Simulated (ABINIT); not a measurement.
# Nb (Im-3m) in ABINIT: notebook, part 3 of 3

ABINIT 10.8.3 (patched build). Earlier steps stand in the parts before.

### 6 Equation of state, PBE+D3

Contents of run.abi:

```
ndtset 7
getwfk -1
scalecart1 3*0.9795861087
scalecart2 3*0.9864848297
scalecart3 3*0.9932883884
scalecart4 3*1.0000000000
scalecart5 3*1.0066227096
scalecart6 3*1.0131594038
scalecart7 3*1.0196128224

pp_dirpath "./"
pseudos "Nb.GGA_PBE-JTH.xml"

acell 2.8820459413 2.8820459413 2.8820459413 Angstrom
rprim
    -0.5773502692     0.5773502692     0.5773502692
     0.5773502692    -0.5773502692     0.5773502692
     0.5773502692     0.5773502692    -0.5773502692
ntypat 1
znucl 41
natom 1
typat 1
xred
     0.0000000000     0.0000000000     0.0000000000

ecut 435.382180 eV
pawecutdg 32.0

kptopt 1
ngkpt 11 11 11
nshiftk 1
shiftk 0.0 0.0 0.0

ixc 11
vdw_xc 6

nband 11
occopt 3
tsmear 0.00183747

nstep 100
tolvrs 1.0e-9

iomode 3
prtwf 1
prtden 0
prteig 0
prtebands 0
enunit 2
```

Potentials or basis: JTH PAW PBE v2.0.

Launch:

```bash
$ abinit run.abi > log 2>&1
```

run.abo:

```text
.Version 10.8.3 of ABINIT
 DATASET    1 : space group Im -3 m (#229); Bravais cI (body-center cubic)
================================================================================
 Values of the parameters that define the memory need for DATASET  1.
     intxc =       0    ionmov =       0      iscf =      17    lmnmax =      18
     lnmax =       6     mgfft =      20  mpssoang =       3    mqgrid =    3001
     natom =       1  nloc_mem =       2    nspden =       1   nspinor =       1
    nsppol =       1      nsym =      48    n1xccc =       1    ntypat =       1
    occopt =       3   xclevel =       2
       mpw =         370          nfft =        8000          nkpt =          56
 PAW method is used; the additional fine FFT grid is defined by:
   mgfftf=        30    nfftf =     27000
================================================================================
================================================================================
[... 71 lines left out ...]
 DATASET    7 : space group Im -3 m (#229); Bravais cI (body-center cubic)
================================================================================
 Values of the parameters that define the memory need for DATASET  7.
     intxc =       0    ionmov =       0      iscf =      17    lmnmax =      18
     lnmax =       6     mgfft =      20  mpssoang =       3    mqgrid =    3001
     natom =       1  nloc_mem =       2    nspden =       1   nspinor =       1
    nsppol =       1      nsym =      48    n1xccc =       1    ntypat =       1
    occopt =       3   xclevel =       2
       mpw =         414          nfft =        8000          nkpt =          56
 PAW method is used; the additional fine FFT grid is defined by:
   mgfftf=        30    nfftf =     27000
================================================================================
================================================================================

--------------------------------------------------------------------------------
------------- Echo of variables that govern the present computation ------------
--------------------------------------------------------------------------------
 -outvars: echo values of preprocessed input variables --------
            acell      5.4462775113E+00  5.4462775113E+00  5.4462775113E+00 Bohr
              amu      9.29063800E+01
             ecut      1.60000000E+01 Hartree
[... 113 lines left out ...]

--- Pseudopotential description ------------------------------------------------
- pspini: atom type   1  psp file is ./Nb.GGA_PBE-JTH.xml
 Pseudopotential format is: paw10
 basis_size (lnmax)=  6 (lmn_size= 18), orbitals=   0   0   1   1   2   2
 Spheres core radius: rc_sph= 2.22094190
 Shapefunction is BESSEL type: shapef(r,l)=aa(1,l)*jl(q(1,l)*r)+aa(2,l)*jl(q(2,l)*r)
 Radius for shape functions =  1.90969629
 Compensation charge density is not taken into account in XC energy/potential

   2.03574856E+02                                ecore*ucvol(ha*bohr**3)
--------------------------------------------------------------------------------

[... 1238 lines left out ...]
-Cartesian components of stress tensor (GPa)         [Pressure= -1.6650E+01 GPa]
- sigma(1 1)=  1.66496481E+01  sigma(3 2)=  0.00000000E+00
- sigma(2 2)=  1.66496481E+01  sigma(3 1)=  0.00000000E+00
- sigma(3 3)=  1.66496481E+01  sigma(2 1)=  0.00000000E+00

== END DATASET(S) ==============================================================
================================================================================

 -outvars: echo values of variables after computation  --------
            acell      5.4462775113E+00  5.4462775113E+00  5.4462775113E+00 Bohr
           etotal1    -5.7550748945E+01
           etotal2    -5.7550758345E+01
           etotal3    -5.7550461469E+01
           etotal4    -5.7549886543E+01
           etotal5    -5.7549055935E+01
           etotal6    -5.7547990567E+01
           etotal7    -5.7546716461E+01
            fcart1    -0.0000000000E+00 -0.0000000000E+00 -0.0000000000E+00
            fcart2    -0.0000000000E+00 -0.0000000000E+00 -0.0000000000E+00
            fcart3    -0.0000000000E+00 -0.0000000000E+00 -0.0000000000E+00
            fcart4    -0.0000000000E+00 -0.0000000000E+00 -0.0000000000E+00
            fcart5    -0.0000000000E+00 -0.0000000000E+00 -0.0000000000E+00
            fcart6    -0.0000000000E+00 -0.0000000000E+00 -0.0000000000E+00
            fcart7    -0.0000000000E+00 -0.0000000000E+00 -0.0000000000E+00
            rprim1    -5.6556430356E-01  5.6556430356E-01  5.6556430356E-01
                       5.6556430356E-01 -5.6556430356E-01  5.6556430356E-01
                       5.6556430356E-01  5.6556430356E-01 -5.6556430356E-01
[... 17 lines left out ...]
                       5.8867373749E-01  5.8867373749E-01 -5.8867373749E-01
           strten1    -5.1387146604E-05 -5.1387146604E-05 -5.1387146604E-05
                       0.0000000000E+00  0.0000000000E+00  0.0000000000E+00
           strten2     7.6012323674E-05  7.6012323674E-05  7.6012323674E-05
                       0.0000000000E+00  0.0000000000E+00  0.0000000000E+00
           strten3     1.9318742724E-04  1.9318742724E-04  1.9318742724E-04
                       0.0000000000E+00  0.0000000000E+00  0.0000000000E+00
           strten4     3.0030280970E-04  3.0030280970E-04  3.0030280970E-04
                       0.0000000000E+00  0.0000000000E+00  0.0000000000E+00
           strten5     3.9779865743E-04  3.9779865743E-04  3.9779865743E-04
                       0.0000000000E+00  0.0000000000E+00  0.0000000000E+00
           strten6     4.8626218566E-04  4.8626218566E-04  4.8626218566E-04
                       0.0000000000E+00  0.0000000000E+00  0.0000000000E+00
           strten7     5.6591003758E-04  5.6591003758E-04  5.6591003758E-04
                       0.0000000000E+00  0.0000000000E+00  0.0000000000E+00
 Calculation completed.
```

What came out:

```
Equilibrium volume                      : 17.52 Å³/atom
Bulk modulus                            : 180 GPa
Pressure derivative of the bulk modulus : 3.4
```

Energy against volume, from the lowest point:
```csv
volume (Å³/atom),energy (meV/atom)
17.322,0.26
17.691,0.00
18.060,8.08
18.428,23.72
18.797,46.32
19.165,75.32
19.534,109.99
```

Caveat: pressures at fixed basis lie under the slope of the energies.

### 7 Overview

```csv
task,level,potentials or basis,spin,cutoff (eV),fine-grid cutoff,gap on the mesh (eV),pressure (GPa)
band structure,LDA-PZ,JTH PAW LDA v2.0,off,408,816.342 eV,none,-
band structure,BLYP,JTH PAW PBE v2.0,off,435,870.764 eV,none,3.6
band structure,PBEsol,PseudoDojo NC SR PBEsol v0.4 stringent,off,1116,-,none,-7.7
band structure,BP86,JTH PAW PBE v2.0,"SOC, no magnetisation",435,870.764 eV,none,-2.4
equation of state,PBE+D3,JTH PAW PBE v2.0,off,435,870.764 eV,-,-
```

Alike in all rows: cell as given; k mesh 11 × 11 × 11; smearing fermi-dirac 0.05 eV.

Caveats: the PAW data sets were made with another functional, which shifts forces and pressure a little (some runs); pressures at fixed basis lie under the slope of the energies (some runs).

Absolute energies hang on the potentials; compare differences alone.

### 8 Comparison with measurements

Step 6. A measured bulk modulus of Nb is 169 GPa (quoted in “Pressure effects on the electronic structure and superconductivity of (TaNb)0.67(HfZrTi)0.33 high entropy alloy”, 2019, arxiv:1910.08312); the calculated 180 GPa misses it by +6.3 %. The fit is for a static lattice scaled at fixed shape and fixed fractional positions.
